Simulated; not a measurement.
# CsCdCl$_{3}$ under pressure: fit and missing row

CsCdCl$_{3}$, Pm-3m, a = 5.257 Å. The structure is a COD entry; whether it is the stable form wasn't checked. The program: r2SCAN, PAW, 500 eV, Γ-centred 6×6×6 mesh on 5 atoms, Gaussian smearing 0.02 eV; no spin polarisation. Cell and atoms are relaxed at each pressure, and no other structure is tried, so the rows at high pressure may lie past a change of phase.

```
V (Å³/atom) P (GPa)
     19.225    39.96
          ?    19.95
     24.262    10.00
     26.123     4.94
     27.656     2.00
     29.062     0.01
     31.008    -1.96
```

Problem. Take V0 = 29.062 Å³/atom, count pressures from its P0 = 0.01 GPa, fit the third-order Birch–Murnaghan form to the other rows, and predict the missing volume.

Solution. With the Eulerian strain f = ½[(V0/V)^(2/3) − 1] and y = (P − P0)/[3f(1 + 2f)^(5/2)], the form is the line y = B0 + 1.5 B0 (B0′ − 4) f. Rows (f, y): 0.15858, 42.2; 0.06394, 38.5; 0.03683, 37.4; 0.01681, 36.3; -0.02114, 34.6. Means f = 0.05100, y = 37.800; Σ(Δf)² = 0.01831, ΣΔfΔy = 0.7702; the slope is their ratio. y = 35.66 + 42.05 f GPa, so B0 = 35.7 GPa and B0′ = 4 + 2 × (42.05)/(3 × 35.66) = 4.79. P = 19.95 GPa is met at f = 0.10369 (y = 40.02), so V = V0 (1 + 2f)^(−3/2) = 21.906 Å³/atom. The run gave 21.919 Å³/atom, so the fit is 0.013 Å³/atom too low, within twice the rms miss on the fitted rows (0.012 Å³/atom).

Symmetry holds off the tilts and polar distortions that many cubic perovskites undergo.

Time and hardware: 13 of the runs behind this (inputs of 5 atoms) needed 21 to 52 s of wall time each (median 33 s), on one thread of Arm Neoverse V1. Among them: r2SCAN cell relaxation, 33 s. Launch command: `dft run input.yaml --threads 1 --pin off --max-ram 2560MiB --backend cpu --events-out ev --progress --plain --runs-dir out`. The hosts were shared with other jobs. The program was a development build.
